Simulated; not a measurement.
Set up this calculation, as the native input.

```
Task                  : relaxation of cell and atoms
Functional            : PBE
Potentials or basis   : built-in PAW
Cutoff                : 420 eV (not typed: the program's choice for these potentials)
k mesh                : 8 × 8 × 6
Occupations           : fermi-dirac, width 0.05 eV
Spin                  : no spin polarisation
Target pressure       : 20 GPa
Target pressure (GPa) : 20
```

Crystal: P.

```xyz
4
Lattice="1.6477 -5.4650 0.0000 1.6477 5.4650 0.0000 0.0000 0.0000 4.5436" Properties=species:S:1:pos:R:3 pbc="T T T"
P     1.6477   -4.4173    2.6754
P     1.6477    4.4173    1.8683
P     1.6477   -1.0477    0.4035
P     1.6477    1.0477    4.1401
```

The input as run:

input.yaml

```yaml
crystal:
  lattice:
    - [1.6477431241, -5.4650377251, 0.0]
    - [1.6477431241, 5.4650377251, 0.0]
    - [0.0, 0.0, 4.54363559]
  atoms:
    - { symbol: P, position: [0.90414313, 0.09585687, 0.58881517] }
    - { symbol: P, position: [0.09585687, 0.90414313, 0.41118483] }
    - { symbol: P, position: [0.59585687, 0.40414313, 0.08881517] }
    - { symbol: P, position: [0.40414313, 0.59585687, 0.91118483] }
hamiltonian:
  xc: pbe
  pseudopotentials: { kind: paw }
kpoints:
  mp_grid: { grid: [8, 8, 6] }
scf:
  occupations: { method: fermi_dirac, width: 0.05 }
output:
  forces: true
  stress: true
  eigenvalues: true
relax:
  f_tol: 0.01
  max_steps: 40
  cell: { stress_tol: 0.05, p_target: 20.0 }
```

Potentials or basis: built-in PAW.

Command:

```sh
$ dft run input.yaml --threads 2 --pin off --max-ram 5632MiB --backend cpu --events-out ev --progress --plain --runs-dir out
```

Results of the run:

| Property | Result |
| --- | --- |
| Relaxed volume | 13.64 Å³/atom |
| Relaxed cell | a = 4.977 Å, b = 4.977 Å, c = 3.506 Å, α = 90.00°, β = 90.00°, γ = 141.08° |
| Space group after relaxing (to 0.05 Å) | Cmce (No. 64) |
| Energy change on relaxing (the enthalpy is what falls) | +265.6 meV/atom |
| Ionic steps | 16 |
| Pressure after relaxing | 20.0 GPa |
| Band gap on the k mesh | none (metal or under the smearing width) |

Caveat: the volume moved by over 15 %; the plane-wave basis is chosen anew once the cell has moved, so the energies of steps on either side of that aren't comparable.

Wall time 42 s on 2 threads of Arm Neoverse V2, on a shared host, peak memory 0.41 GiB.
